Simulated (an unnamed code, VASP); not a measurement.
Given: the input of a run of VASP 6.6.1 on Fe2Si.

The input INCAR:

```
PREC = Accurate ; ENCUT = 520
EDIFF = 1E-7 ; ISMEAR = -1
SIGMA = 0.05 ; LREAL = False
LASPH = True ; NELM = 100
ALGO = Normal ; ISIF = 2
LWAVE = False ; LCHARG = False
ISPIN = 2 ; MAGMOM = 3 3 3 3 0 0
LORBIT = 11 ; LMAXMIX = 4
GGA = PE ; NBANDS = 33
```

Contents of KPOINTS:

```
Automatic mesh
0
Gamma
  8 8 6
```

Contents of POSCAR:

```
Fe2Si
1.0
    3.9764280524      0.0000000000      0.0000000000
   -1.9882140263      3.4436877097      0.0000000000
    0.0000000000      0.0000000000      4.9119267357
Fe Si
4 2
Direct
    0.0000000000      0.0000000000      0.0000000000
    0.0000000000      0.0000000000      0.5000000000
    0.6666666667      0.3333333333      0.3209279000
    0.3333333333      0.6666666667      0.6790721000
    0.3333333333      0.6666666667      0.1811830400
    0.6666666667      0.3333333333      0.8188169600
```

Potentials or basis: VASP PAW PBE potentials, release 64 (Fe, Si).

Command:

```bash
$ cat potpaw_PBE.64/Fe/POTCAR potpaw_PBE.64/Si/POTCAR > POTCAR
$ mpirun -np 1 vasp_std > vasp.out
```

**Question.** Translate it to the unnamed code. Potentials there: unnamed-code PAW.

**Answer.** As run (the cutoff follows the program's own potentials):

File input.yaml:

```yaml
crystal:
  lattice:
    - [3.9764280524, 0.0, 0.0]
    - [-1.9882140263, 3.4436877097, 0.0]
    - [0.0, 0.0, 4.9119267357]
  atoms:
    - { symbol: Fe, position: [0.0, 0.0, 0.0], spin: 3.0 }
    - { symbol: Fe, position: [0.0, 0.0, 0.5], spin: 3.0 }
    - { symbol: Fe, position: [0.6666666667, 0.3333333333, 0.3209279], spin: 3.0 }
    - { symbol: Fe, position: [0.3333333333, 0.6666666667, 0.6790721], spin: 3.0 }
    - { symbol: Si, position: [0.3333333333, 0.6666666667, 0.18118304] }
    - { symbol: Si, position: [0.6666666667, 0.3333333333, 0.81881696] }
hamiltonian:
  xc: pbe
  pseudopotentials: { kind: paw }
magnetization:
  spin_polarized: true
kpoints:
  mp_grid: { grid: [8, 8, 6] }
scf:
  occupations: { method: fermi_dirac, width: 0.05 }
output:
  forces: true
  stress: true
  eigenvalues: true
```

Potentials or basis: unnamed-code PAW.

Command:

```bash
$ dft run input.yaml --threads 2 --pin off --max-ram 5120MiB --backend cpu --events-out ev --progress --plain --runs-dir out
```

Both were run:

|  | VASP | unnamed code | unnamed code less VASP |
| --- | --- | --- | --- |
| gap on the k mesh at the Fermi level (eV) | none | none | - |
| pressure (GPa) | -8.8 | -8.8 | -0.04 |
| largest component of the traceless stress (GPa) | 0.30 | 0.33 | +0.035 |
| rms of the force components (eV/Å) | 0.018 | 0.018 | -0.0002 |
| net moment per atom (μB) | 0.69 | 0.69 | -0.005 |
| size of the moment on the site where the two differ most (μB) | 0.03 | 0.03 | +0.008 |

Site moments also hang on the region over which each program counts them. Atom by atom the forces differ by 0.005 eV/Å (rms over components). A gap of «none» marks a metal or a gap that the smearing closes. The two sets of potentials don't hold the same shells in valence.

How long it took:

|  | VASP | unnamed code |
| --- | --- | --- |
| wall time | not given | 23 s |
| run on | 1 core | 2 threads |
| processor | Intel Xeon Platinum 8488C (Sapphire Rapids) | Arm Neoverse V1 |
| launch command | `mpirun -np 1 vasp_std > vasp.out` | `dft run input.yaml --threads 2 --pin off --max-ram 5120MiB --backend cpu --events-out ev --progress --plain --runs-dir out` |

Each time is that of a single run on a host shared with other jobs, which can slow it. A run may also have computed things that aren't shown. The unnamed code was a development build. These times show the scale of the cost.
